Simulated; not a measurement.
# Zr2CN (R-3m): reference runs

Reference runs on Zr2CN: the cell as given and a disturbed copy.

Program: an electronic-structure code. These are calculated values, not measurements. Logs are shortened: lines on timing, memory, paths and dates and some standing lists are left out, and cuts for length are marked.

### 1 The crystal as given

The structure is trigonal, space group R-3m (No. 166). The conventional cell has a = 3.290 Å, b = 3.290 Å, c = 16.118 Å, α = 90.00°, β = 90.00°, γ = 120.00°. Zr (site symmetry 3m) is surrounded by 3 C at 2.32 Å and 3 N at 2.34 Å. N (site symmetry -3m) is surrounded by 6 Zr at 2.34 Å. C (site symmetry -3m) is surrounded by 6 Zr at 2.32 Å.

The cell comes from a database or a generator and needn't be the stable form of this composition.

### 2 Single point, PBEsol

File input.yaml:

```yaml
crystal:
  lattice:
    - [1.644982798, 0.9497312612, 5.3726182906]
    - [-1.644982798, 0.9497312612, 5.3726182906]
    - [0.0, -1.8994625224, 5.3726182906]
  atoms:
    - { symbol: Zr, position: [0.25093274, 0.25093274, 0.25093274] }
    - { symbol: Zr, position: [0.74906726, 0.74906726, 0.74906726] }
    - { symbol: "N", position: [0.5, 0.5, 0.5] }
    - { symbol: C, position: [0.0, 0.0, 0.0] }
kpoints:
  mp_grid: { grid: [9, 9, 9] }
scf:
  occupations: { method: fermi_dirac, width: 0.05 }
hamiltonian:
  xc: pbesol
  pseudopotentials: { kind: all_electron, lapw: { basis_error: 0.001 } }
output:
  forces: true
  stress: true
  eigenvalues: true
  populations: true
```

Potentials or basis: all-electron LAPW, scalar-relativistic.

On the command line:

```sh
$ dft run input.yaml --threads 2 --pin off --max-ram 8192MiB --backend cpu --events-out ev --progress --plain --runs-dir out
```

Output:

```text
Warning: RAYON_NUM_THREADS=2 ignored (pool sized by the plan → 2); use --threads N
Zr: projections on atomic orbitals take those of the free atom 1s2 2s2 2p6 3s2 3p6 3d10 4s2 4p6 4d2 5s2, of charge +0.00 (hamiltonian.pseudopotentials.projection_atoms)
N: projections on atomic orbitals take those of the free atom 1s2 2s2 2p3, of charge +0.00 (hamiltonian.pseudopotentials.projection_atoms)
C: projections on atomic orbitals take those of the free atom 1s2 2s2 2p2, of charge +0.00 (hamiltonian.pseudopotentials.projection_atoms)
LAPW: plane waves up to 8.459 Å⁻¹, error target 1.0e-3 eV per atom; small_component_spin mean_spin; C in spheres of 1.054 Å, 6 of its electrons in bands, Dirac shells []; N in spheres of 1.071 Å, 7 of its electrons in bands, Dirac shells []; Zr in spheres of 1.264 Å, 30 of its electrons in bands, Dirac shells [] (how accurate: hamiltonian.pseudopotentials.lapw.basis_error, Limitations)
Engine: dft, aarch64-unknown-linux-gnu
Pseudopotentials: kind: all_electron
Pseudopotential: Zr, LAPW, valence charge 30, lapw/all_electron/scalar/gaussian/Zr, Koelling and Harmon's equation, gaussian nucleus
Pseudopotential: N, LAPW, valence charge 7, lapw/all_electron/scalar/gaussian/N, Koelling and Harmon's equation, gaussian nucleus
Pseudopotential: C, LAPW, valence charge 6, lapw/all_electron/scalar/gaussian/C, Koelling and Harmon's equation, gaussian nucleus
Functional definition: PBEsol
  exchange = pbesol_x
  correlation = pbesol_c
Crystal: 4 atoms, lattice volume = 50.362 Å³
Basis set: ecut = 272.5992115215221 eV, 525 PW (Γ), FFT grids on a1−a3, a2−a3, a3, exchange–correlation at level 2
Bands: 44, of which v1, the nominal top of the filled ones, is band 37 counted from 1 (36 counted from 0)
Symmetry: 12 space group operations
Space group: R-3m (ITA 166), of the structure as read, at distance tolerance 3.7e-5 Å
k-points: 85 of 729
Non-local potential: Zr, projectors of the file, none
Non-local potential: N, projectors of the file, none
Non-local potential: C, projectors of the file, none
Initial density: superposition of atomic densities (chi_scale 0.1, normalization cell, long waves kept (reshape's long-wave potential 0.07 eV rms))
Initial wavefunctions: plane waves of lowest kinetic energy (no species holds an atomic orbital)
Functional: x = pbesol(κ = 0.804, μ = 0.12345679012345678), c = pbesol(β = 0.046)
iter 1 solved again at ethr=1.42e-2 eV; its pass at ethr=1.00e-1 eV (dr2=1.04e1 eV) is discarded
SCF iter   1: F=—  HF=-198270.984522 eV  |F-HF|=—  |Δ(HF+E_count)|=         —  Δρ=1.18e-1  dr2=1.04e1  ethr=1.42e-2  ⟨swp⟩=2.0  Hψ=24800  notcnv=0
preconditioner: auto → Kerker (q_TF=auto, 2.902 Å⁻¹)  [metal: Δε(μ)=0.017 eV  Ē_g=18.445 eV  σ=0.050 eV  W_gap=0.08  n_scr=22 (ndim 8)  ℏωp=28.2 eV  f_vac=0.000  D(μ)=1.14/eV (n_scr^D=2)]
iter 2 solved again at ethr=8.99e-4 eV; its pass at ethr=1.42e-2 eV (dr2=6.56e-1 eV) is discarded
SCF iter   2: F=—  HF=-198267.204851 eV  |F-HF|=—  |Δ(HF+E_count)|=    3.78e0  Δρ=2.41e-2  dr2=6.55e-1  ethr=8.99e-4  ⟨swp⟩=2.0  Hψ=18708  notcnv=0
SCF iter   3: F=—  HF=-198267.071471 eV  |F-HF|=—  |Δ(HF+E_count)|=   1.33e-1  Δρ=3.08e-2  dr2=8.05e-1  ethr=8.97e-4  ⟨swp⟩=2.4  Hψ=11267  notcnv=0
SCF iter   4: F=—  HF=-198266.992411 eV  |F-HF|=—  |Δ(HF+E_count)|=         —  Δρ=1.62e-2  dr2=3.27e-1  ethr=8.97e-4  ⟨swp⟩=2.0  Hψ=10455  notcnv=0
the basis was enlarged: its passes take 447.2 KiB over the memory plan, 2 of 2 planned eigensolver slots
SCF iter   5: F=—  HF=-198266.943323 eV  |F-HF|=—  |Δ(HF+E_count)|=   4.91e-2  Δρ=4.22e-3  dr2=1.49e-2  ethr=4.48e-4  ⟨swp⟩=2.0  Hψ=11453  notcnv=0
SCF iter   6: F=—  HF=-198266.939856 eV  |F-HF|=—  |Δ(HF+E_count)|=   3.47e-3  Δρ=1.82e-3  dr2=4.50e-3  ethr=2.05e-5  ⟨swp⟩=2.0  Hψ=11588  notcnv=0
SCF iter   7: F=—  HF=-198266.938542 eV  |F-HF|=—  |Δ(HF+E_count)|=   1.31e-3  Δρ=6.93e-4  dr2=9.51e-4  ethr=6.16e-6  ⟨swp⟩=2.0  Hψ=11546  notcnv=0
SCF iter   8: F=—  HF=-198266.938339 eV  |F-HF|=—  |Δ(HF+E_count)|=   2.03e-4  Δρ=4.67e-4  dr2=1.80e-4  ethr=1.30e-6  ⟨swp⟩=2.5  Hψ=11594  notcnv=0
SCF iter   9: F=—  HF=-198266.938290 eV  |F-HF|=—  |Δ(HF+E_count)|=   4.92e-5  Δρ=9.42e-5  dr2=1.09e-5  ethr=2.47e-7  ⟨swp⟩=2.0  Hψ=11545  notcnv=0
SCF iter  10: F=—  HF=-198266.938285 eV  |F-HF|=—  |Δ(HF+E_count)|=   4.13e-6  Δρ=4.80e-5  dr2=1.82e-6  ethr=1.50e-8  ⟨swp⟩=2.0  Hψ=11545  notcnv=0
SCF iter  11: F=—  HF=-198266.938285 eV  |F-HF|=—  |Δ(HF+E_count)|=   3.45e-7  Δρ=2.16e-5  dr2=2.76e-7  ethr=2.49e-9  ⟨swp⟩=2.5  Hψ=11596  notcnv=0
SCF iter  12: F=-198266.938285 eV  HF=-198266.938285 eV  |F-HF|=8.13e-8  |Δ(HF+E_count)|=   1.52e-7  Δρ=8.28e-6  dr2=8.58e-8  ethr=3.78e-10  ⟨swp⟩=2.5  Hψ=11598  notcnv=0
SCF 1 converged in 12 iterations: F = -198266.938285 eV  dr2 = 8.58e-8
SCF converged after 12 iterations
Free energy (F): -198266.938285 eV
Harris-Foulkes:  -198266.938285 eV  (|F-HF|=8.13e-8)
Internal energy: -198266.927234 eV  (E = F + TS)
E sigma→0 (E₀):  -198266.932759 eV
Entropy (-TS):   -0.011051 eV (-2.763 meV/atom)
Fermi energy:    17.830261 eV
--- Per-component energies (eV) ---
  E_band       = -9298.474495
  E_kinetic    = 204676.685353
  E_xc         = -6436.185299
  E_electrostatic = -396507.427288  (all electrons and nuclei)
  E_smearing   = -0.011051  (= −TS)
  E_closure    = 0.000000  (closes the sum)
  E_atoms      = -198227.127692  (free atoms, spherical and without spin; not in F)
  Σ components = -198266.938285   (vs F -198266.938285, Δ=0.00e0)
  Basis errors (estimates in eV, not in F): energy 3.0e-4 per atom: plane waves 2.7e-4 (1.5e-4 summed), levels above the bands 3.5e-40, relativity 8.1e-9, radial functions 3.2e-5, core shells 3.6e-11; eigenvalues (radial functions only) 2.1e-6; not estimated: angular momenta, meshes, grids; target (lapw.basis_error) 1.0e-3; muffin-tin radii C 1.054 Å, N 1.071 Å, Zr 1.264 Å
--- Forces (eV/Å), atoms counted from 1 ---
  atom   1  Zr     0.00000000     0.00000000    -0.08785642
  atom   2  Zr     0.00000000     0.00000000     0.08785642
  atom   3  N     -0.00000000     0.00000000     0.00000000
  atom   4  C      0.00000000     0.00000000    -0.00000000
  max |Σ_I F_I| component: 5.26e-31 eV/Å
--- Stress (GPa, compression-positive) ---
       -5.982400       0.000000       0.000000
        0.000000      -5.982400      -0.000000
        0.000000       0.000000      -5.574644
  P = ⅓ Tr σ = -5.8465 GPa (-58.465 kbar)
--- Band table (eV; the first three rows and the last of 85) ---
  k-point 0: bands = ["-380.4404", "-380.4404", "-357.6545", "-293.5699", "-293.5699", "-293.5684", "-293.5684", "-293.5684", "-293.5684", "-245.7960", "-151.0035", "-151.0035", "-151.0023", "-151.0023", "-151.0023", "-151.0023", "-150.9962", "-150.9962", "-150.9962", "-150.9962", "-31.0840", "-30.9659", "-9.7678", "-8.8690", "-8.8690", "-8.7849", "-8.7824", "-8.7824", "2.9317", "7.7297", "11.1935", "13.2817", "13.2817", "16.7927", "16.9930", "16.9930", "17.9922", "17.9922", "17.9942", "19.8410", "19.8410", "21.4813", "21.4813", "21.9797"]
  k-point 1: bands = ["-380.4404", "-380.4404", "-357.6545", "-293.5699", "-293.5699", "-293.5684", "-293.5684", "-293.5684", "-293.5684", "-245.7960", "-151.0035", "-151.0035", "-151.0023", "-151.0023", "-151.0023", "-151.0023", "-150.9962", "-150.9962", "-150.9962", "-150.9962", "-31.0714", "-30.9604", "-9.7209", "-8.9513", "-8.8856", "-8.8820", "-8.8037", "-8.7982", "3.0527", "7.6415", "11.4916", "13.3880", "13.4439", "15.6922", "16.2285", "16.4397", "17.8725", "18.6780", "18.6967", "20.2228", "20.7051", "20.8989", "21.3608", "21.8736"]
  k-point 2: bands = ["-380.4404", "-380.4404", "-357.6545", "-293.5699", "-293.5699", "-293.5684", "-293.5684", "-293.5684", "-293.5684", "-245.7960", "-151.0035", "-151.0035", "-151.0023", "-151.0023", "-151.0023", "-151.0023", "-150.9962", "-150.9962", "-150.9962", "-150.9962", "-31.0382", "-30.9476", "-9.5923", "-9.1559", "-9.1228", "-8.9262", "-8.8582", "-8.8414", "3.2949", "7.5946", "12.1422", "13.3660", "13.6185", "14.4755", "15.3308", "15.8098", "17.6720", "19.7476", "19.7720", "20.1294", "21.0545", "21.2845", "21.3740", "22.4419"]
  k-point 84: bands = ["-380.4404", "-380.4404", "-357.6545", "-293.5699", "-293.5699", "-293.5684", "-293.5684", "-293.5684", "-293.5684", "-245.7960", "-151.0035", "-151.0035", "-151.0023", "-151.0023", "-151.0023", "-151.0023", "-150.9962", "-150.9962", "-150.9962", "-150.9962", "-31.0210", "-31.0115", "-9.3327", "-9.2780", "-8.9235", "-8.8769", "-8.8539", "-8.8128", "3.2700", "7.2466", "13.0800", "13.1733", "13.8124", "14.4398", "15.1959", "15.4316", "18.0075", "19.1721", "19.3357", "20.2276", "20.2442", "20.7225", "21.8943", "22.1022"]
--- Löwdin populations: 4 sites ---
  site symbol       q [e]
     0     Zr     39.1972
     1     Zr     39.1972
     2      N      7.7387
     3      C      6.7682
  spilling = 0.001062 (of n_electrons = 93.000000)
```

Run time: 30 s. Hardware: 2 threads of Arm Neoverse V2, shared host; peak memory 0.67 GiB.

What came out:

```
Free energy            : -198266.9383 eV
Pressure               : -5.8 GPa
Largest force          : 0.088 eV/Å
Band gap on the k mesh : none (metal or under the smearing width)
Loewdin charges        : Zr +0.80; N -0.74; C -0.77 e
```

Forces in eV/Å, atoms in the order of the input:
```
Zr   0.000  0.000 -0.088
Zr   0.000  0.000  0.088
N    0.000  0.000  0.000
C    0.000  0.000  0.000
```

Stress tensor (GPa, compression positive):
```
-5.98  0.00  0.00
 0.00 -5.98  0.00
 0.00  0.00 -5.57
```

Levels at points of the mesh, in eV from the Fermi level:
| k point | band 35 | band 36 | band 37 | band 38 | band 39 | band 40 |
| --- | --- | --- | --- | --- | --- | --- |
| (0.00, 0.00, 0.00) | -0.84 | -0.84 | 0.16 | 0.16 | 0.16 | 2.01 |

### 3 Single point, PBEsol (atoms moved at random, drawn with an rms of 0.05 Å)

Edit input.yaml of step 2 so:

```diff
@@ -6,6 +6,6 @@
   atoms:
-    - { symbol: Zr, position: [0.25093274, 0.25093274, 0.25093274] }
-    - { symbol: Zr, position: [0.74906726, 0.74906726, 0.74906726] }
-    - { symbol: "N", position: [0.5, 0.5, 0.5] }
-    - { symbol: C, position: [0.0, 0.0, 0.0] }
+    - { symbol: Zr, position: [0.268861, 0.241857, 0.248391] }
+    - { symbol: Zr, position: [0.738412, 0.76513, 0.747479] }
+    - { symbol: "N", position: [0.498514, 0.510789, 0.493655] }
+    - { symbol: C, position: [0.003535, -0.005475, 0.010357] }
 kpoints:
```

Potentials or basis: all-electron LAPW, scalar-relativistic.

On the command line:

```sh
$ dft run input.yaml --threads 2 --pin off --max-ram 8192MiB --backend cpu --events-out ev --progress --plain --runs-dir out
```

Output:

```text
Warning: RAYON_NUM_THREADS=2 ignored (pool sized by the plan → 2); use --threads N
Zr: projections on atomic orbitals take those of the free atom 1s2 2s2 2p6 3s2 3p6 3d10 4s2 4p6 4d2 5s2, of charge +0.00 (hamiltonian.pseudopotentials.projection_atoms)
N: projections on atomic orbitals take those of the free atom 1s2 2s2 2p3, of charge +0.00 (hamiltonian.pseudopotentials.projection_atoms)
C: projections on atomic orbitals take those of the free atom 1s2 2s2 2p2, of charge +0.00 (hamiltonian.pseudopotentials.projection_atoms)
LAPW: plane waves up to 8.585 Å⁻¹, error target 1.0e-3 eV per atom; small_component_spin mean_spin; C in spheres of 1.033 Å, 6 of its electrons in bands, Dirac shells []; N in spheres of 1.056 Å, 7 of its electrons in bands, Dirac shells []; Zr in spheres of 1.242 Å, 30 of its electrons in bands, Dirac shells [] (how accurate: hamiltonian.pseudopotentials.lapw.basis_error, Limitations)
[... 8 set-up lines as earlier in the session ...]
Crystal: 4 atoms, lattice volume = 50.362 Å³
Basis set: ecut = 280.816526258702 eV, 549 PW (Γ), FFT grids on a1−a3, a2−a3, a3, exchange–correlation at level 2
Bands: 44, of which v1, the nominal top of the filled ones, is band 37 counted from 1 (36 counted from 0)
Symmetry: 1 space group operations
Space group: P1 (ITA 1), of the structure as read, at distance tolerance 3.7e-5 Å
k-points: 365 of 729 (time reversal used)
[... 6 set-up lines as earlier in the session ...]
iter 1 solved again at ethr=1.48e-2 eV; its pass at ethr=1.00e-1 eV (dr2=1.08e1 eV) is discarded
SCF iter   1: F=—  HF=-198270.970235 eV  |F-HF|=—  |Δ(HF+E_count)|=         —  Δρ=1.20e-1  dr2=1.08e1  ethr=1.48e-2  ⟨swp⟩=2.0  Hψ=106526  notcnv=0
preconditioner: auto → Kerker (q_TF=auto, 2.902 Å⁻¹)  [metal: Δε(μ)=0.024 eV  Ē_g=18.446 eV  σ=0.050 eV  W_gap=0.12  n_scr=22 (ndim 8)  ℏωp=28.2 eV  f_vac=0.000  D(μ)=1.15/eV (n_scr^D=2)]
iter 2 solved again at ethr=1.00e-3 eV; its pass at ethr=1.48e-2 eV (dr2=7.30e-1 eV) is discarded
SCF iter   2: F=—  HF=-198267.164708 eV  |F-HF|=—  |Δ(HF+E_count)|=    3.81e0  Δρ=2.55e-2  dr2=7.29e-1  ethr=1.00e-3  ⟨swp⟩=2.0  Hψ=80336  notcnv=0
SCF iter   3: F=—  HF=-198267.041603 eV  |F-HF|=—  |Δ(HF+E_count)|=   1.23e-1  Δρ=3.09e-2  dr2=8.15e-1  ethr=9.98e-4  ⟨swp⟩=2.1  Hψ=48133  notcnv=0
SCF iter   4: F=—  HF=-198266.960133 eV  |F-HF|=—  |Δ(HF+E_count)|=         —  Δρ=1.63e-2  dr2=3.32e-1  ethr=9.98e-4  ⟨swp⟩=2.0  Hψ=44876  notcnv=0
the basis was enlarged: its passes take 447.2 KiB over the memory plan, 2 of 2 planned eigensolver slots
SCF iter   5: F=—  HF=-198266.908250 eV  |F-HF|=—  |Δ(HF+E_count)|=   5.19e-2  Δρ=4.07e-3  dr2=1.58e-2  ethr=4.55e-4  ⟨swp⟩=2.0  Hψ=49106  notcnv=0
SCF iter   6: F=—  HF=-198266.904691 eV  |F-HF|=—  |Δ(HF+E_count)|=   3.56e-3  Δρ=1.67e-3  dr2=4.16e-3  ethr=2.17e-5  ⟨swp⟩=2.0  Hψ=49724  notcnv=0
SCF iter   7: F=—  HF=-198266.903541 eV  |F-HF|=—  |Δ(HF+E_count)|=   1.15e-3  Δρ=6.53e-4  dr2=9.01e-4  ethr=5.70e-6  ⟨swp⟩=2.0  Hψ=49545  notcnv=0
SCF iter   8: F=—  HF=-198266.903340 eV  |F-HF|=—  |Δ(HF+E_count)|=   2.01e-4  Δρ=4.37e-4  dr2=1.59e-4  ethr=1.23e-6  ⟨swp⟩=2.6  Hψ=49844  notcnv=0
SCF iter   9: F=—  HF=-198266.903297 eV  |F-HF|=—  |Δ(HF+E_count)|=   4.29e-5  Δρ=8.78e-5  dr2=8.39e-6  ethr=2.18e-7  ⟨swp⟩=2.0  Hψ=49544  notcnv=0
SCF iter  10: F=—  HF=-198266.903293 eV  |F-HF|=—  |Δ(HF+E_count)|=   3.91e-6  Δρ=4.49e-5  dr2=1.55e-6  ethr=1.15e-8  ⟨swp⟩=2.0  Hψ=49545  notcnv=0
SCF iter  11: F=—  HF=-198266.903293 eV  |F-HF|=—  |Δ(HF+E_count)|=   2.92e-7  Δρ=2.11e-5  dr2=2.69e-7  ethr=2.13e-9  ⟨swp⟩=2.7  Hψ=49849  notcnv=0
SCF iter  12: F=-198266.903292 eV  HF=-198266.903292 eV  |F-HF|=6.14e-8  |Δ(HF+E_count)|=   1.51e-7  Δρ=7.21e-6  dr2=6.46e-8  ethr=3.68e-10  ⟨swp⟩=2.4  Hψ=49717  notcnv=0
SCF 1 converged in 12 iterations: F = -198266.903292 eV  dr2 = 6.46e-8
SCF converged after 12 iterations
Free energy (F): -198266.903292 eV
Harris-Foulkes:  -198266.903292 eV  (|F-HF|=6.14e-8)
Internal energy: -198266.892423 eV  (E = F + TS)
E sigma→0 (E₀):  -198266.897858 eV
Entropy (-TS):   -0.010869 eV (-2.717 meV/atom)
Fermi energy:    17.821094 eV
--- Per-component energies (eV) ---
  E_band       = -9298.101211
  E_kinetic    = 204677.091816
  E_xc         = -6436.253985
  E_electrostatic = -396507.730254  (all electrons and nuclei)
  E_smearing   = -0.010869  (= −TS)
  E_closure    = 0.000000  (closes the sum)
  E_atoms      = -198227.127692  (free atoms, spherical and without spin; not in F)
  Σ components = -198266.903292   (vs F -198266.903292, Δ=0.00e0)
  Basis errors (estimates in eV, not in F): energy 3.1e-4 per atom: plane waves 2.9e-4 (1.6e-4 summed), levels above the bands 9.5e-41, relativity 1.2e-8, radial functions 2.9e-5, core shells 4.0e-11; eigenvalues (radial functions only) 1.9e-6; not estimated: angular momenta, meshes, grids; target (lapw.basis_error) 1.0e-3; muffin-tin radii C 1.033 Å, N 1.056 Å, Zr 1.242 Å
--- Forces (eV/Å), atoms counted from 1 ---
  atom   1  Zr    -0.39558097    -0.15534210    -0.24242852
  atom   2  Zr     0.40577749    -0.10861756     0.38083057
  atom   3  N      0.19311454    -0.13832019     0.18472361
  atom   4  C     -0.20331339     0.40228264    -0.32312925
  max |Σ_I F_I| component: 3.59e-6 eV/Å
--- Stress (GPa, compression-positive) ---
       -5.625584       0.680592       1.269233
        0.680592      -5.761931       0.055702
        1.269233       0.055702      -4.732427
  P = ⅓ Tr σ = -5.3733 GPa (-53.733 kbar)
--- Band table (eV; the first three rows and the last of 365) ---
  k-point 0: bands = ["-380.4685", "-380.3970", "-357.6428", "-293.5983", "-293.5965", "-293.5961", "-293.5279", "-293.5249", "-293.5240", "-245.7908", "-151.0313", "-151.0306", "-151.0296", "-151.0254", "-151.0232", "-150.9609", "-150.9598", "-150.9579", "-150.9544", "-150.9510", "-31.0859", "-30.9562", "-9.7685", "-8.8749", "-8.8693", "-8.7811", "-8.7759", "-8.7728", "2.9513", "7.7186", "11.2018", "13.2848", "13.3276", "16.7746", "16.9395", "16.9514", "17.9850", "17.9973", "18.0072", "19.8103", "19.8365", "21.4273", "21.5629", "21.9831"]
  k-point 1: bands = ["-380.4685", "-380.3970", "-357.6428", "-293.5983", "-293.5965", "-293.5961", "-293.5279", "-293.5249", "-293.5240", "-245.7908", "-151.0313", "-151.0306", "-151.0296", "-151.0254", "-151.0232", "-150.9609", "-150.9598", "-150.9579", "-150.9544", "-150.9510", "-31.0737", "-30.9504", "-9.7215", "-8.9546", "-8.8912", "-8.8743", "-8.7983", "-8.7890", "3.0733", "7.6304", "11.5011", "13.4104", "13.4726", "15.6625", "16.2142", "16.4051", "17.8707", "18.6591", "18.6858", "20.1988", "20.7323", "20.8825", "21.3747", "21.9142"]
  k-point 2: bands = ["-380.4685", "-380.3970", "-357.6428", "-293.5983", "-293.5965", "-293.5961", "-293.5279", "-293.5249", "-293.5240", "-245.7908", "-151.0313", "-151.0306", "-151.0296", "-151.0254", "-151.0232", "-150.9609", "-150.9598", "-150.9579", "-150.9544", "-150.9510", "-31.0416", "-30.9365", "-9.5927", "-9.1607", "-9.1151", "-8.9342", "-8.8511", "-8.8306", "3.3182", "7.5814", "12.1540", "13.3891", "13.6546", "14.4425", "15.3237", "15.7777", "17.6665", "19.6521", "19.7802", "20.2105", "21.0174", "21.2922", "21.4111", "22.4432"]
  k-point 364: bands = ["-380.4685", "-380.3970", "-357.6428", "-293.5983", "-293.5965", "-293.5961", "-293.5279", "-293.5249", "-293.5240", "-245.7908", "-151.0313", "-151.0306", "-151.0296", "-151.0254", "-151.0232", "-150.9609", "-150.9598", "-150.9579", "-150.9544", "-150.9510", "-30.9732", "-30.9179", "-9.6024", "-9.5014", "-9.1722", "-9.0505", "-9.0160", "-8.9381", "3.5422", "7.8670", "12.1578", "13.0913", "13.6844", "13.9543", "14.7233", "15.5523", "17.2095", "19.2907", "21.5749", "21.6216", "22.0694", "22.4804", "22.8044", "23.5386"]
--- Löwdin populations: 4 sites ---
  site symbol       q [e]
     0     Zr     39.1980
     1     Zr     39.1971
     2      N      7.7395
     3      C      6.7668
  spilling = 0.001059 (of n_electrons = 93.000000)
```

populations.tsv:

```text
# site	symbol	l	j	q
# orbitals = lowdin
# n_electrons = 93.000000
# spilling = 0.001059
# projection_atom_Zr: 1s2 2s2 2p6 3s2 3p6 3d10 4s2 4p6 4d2 5s2
# projection_atom_N: 1s2 2s2 2p3
# projection_atom_C: 1s2 2s2 2p2
0	Zr	0_1S	-	1.999996
0	Zr	0_2S	-	1.999838
0	Zr	0_3S	-	1.996989
0	Zr	0_4S	-	1.942005
0	Zr	0_5S	-	0.438774
0	Zr	1_2P	-	5.999999
0	Zr	1_3P	-	5.999892
0	Zr	1_4P	-	5.982049
0	Zr	2_3D	-	9.999958
0	Zr	2_4D	-	2.838462
1	Zr	0_1S	-	1.999996
1	Zr	0_2S	-	1.999834
1	Zr	0_3S	-	1.996925
1	Zr	0_4S	-	1.940691
1	Zr	0_5S	-	0.438792
1	Zr	1_2P	-	5.999999
1	Zr	1_3P	-	5.999888
1	Zr	1_4P	-	5.981177
1	Zr	2_3D	-	9.999956
1	Zr	2_4D	-	2.839868
2	N	0_1S	-	1.996778
2	N	0_2S	-	1.546102
2	N	1_2P	-	4.196668
3	C	0_1S	-	1.994349
3	C	0_2S	-	1.311910
3	C	1_2P	-	3.460578
```

Wall time 4 min (2 threads of Arm Neoverse V2, shared host); peak memory 1.7 GiB.

What came out:

```yaml
Free_energy: -198266.9033 eV
Pressure: -5.4 GPa
Largest_force: 0.567 eV/Å
Band_gap_on_the_k_mesh: none (metal or under the smearing width)
Loewdin_charges: Zr +0.80; N -0.74; C -0.77 e
```

Forces in eV/Å, atoms in the order of the input:
```
Zr  -0.396 -0.155 -0.242
Zr   0.406 -0.109  0.381
N    0.193 -0.138  0.185
C   -0.203  0.402 -0.323
```

Stress tensor (GPa, compression positive):
```
-5.63  0.68  1.27
 0.68 -5.76  0.06
 1.27  0.06 -4.73
```
